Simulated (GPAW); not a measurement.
Runs of GPAW 26.7.0 on Nb2InS4. The cell holds a slab with vacuum, 7 atoms: a = 3.339 Å, b = 3.339 Å, c = 26.876 Å, α = 90.00°, β = 90.00°, γ = 120.00°. 

```csv
task,level,potentials or basis,cell,series job,gap on the mesh (eV),largest force (eV/Å),work function (eV)
single point,r2SCAN,"GPAW PAW data sets (gpaw-data 1.2.1), pw","the (0 0 1) slab of NbInS2, cut from the database cell, not relaxed",-,none,(b),6.09
single point,PBEsol,"PAW data sets generated in the run's folder for this functional, pw","the (0 0 1) slab of NbInS2, cut from the database cell, not relaxed",-,none,0.61,5.97
single point,LDA,"the program's PAW data sets (release 1.2.1) made for this functional, pw","the (0 0 1) slab of NbInS2, cut from the database cell, not relaxed",-,none,0.87,6.16
single point,revPBE,"the program's PAW data sets (release 1.2.1) made for this functional, pw","the (0 0 1) slab of NbInS2, cut from the database cell, not relaxed",-,none,0.24,5.84
single point,WC,"PAW data sets generated in the run's folder for this functional, pw","the (0 0 1) slab of NbInS2, cut from the database cell, not relaxed",-,none,0.57,5.97
single point,vdW-DF-cx,"GPAW PAW data sets (gpaw-data 1.2.1), pw","the (0 0 1) slab of NbInS2, cut from the database cell, not relaxed",-,none,0.32,(a)
single point,RPBE,"the program's PAW data sets (release 1.2.1) made for this functional, pw","the (0 0 1) slab of NbInS2, cut from the database cell, not relaxed",-,none,0.24,5.84
```

Alike in all rows: no spin polarisation; k mesh 9 × 9 × 1; cutoff (eV) 450; smearing fermi-dirac 0.05 eV.

Problem. Fill in the values left out.

Solution. (a) 6.07; (b) 0.46.

Caveats: the PAW data sets were made with another functional, which shifts forces and pressure a little (some runs).

A k mesh can miss the band edges, and the runs leave out spin-orbit coupling on In, Nb.

A gap of «none» marks a metal or a gap under the smearing width.

Runs at the PBE level aren't shown here.

Wall-clock times with 7 atoms in the input: RPBE single point, 85 s; LDA single point, 87 s; WC single point, 89 s; PBEsol single point, 89 s; revPBE single point, 89 s; vdW-DF-cx single point, 90 s; r2SCAN single point, 4.5 min. They ran on one thread of Arm Neoverse V2. Each time covers all that its run computed. The hosts were shared with other jobs.
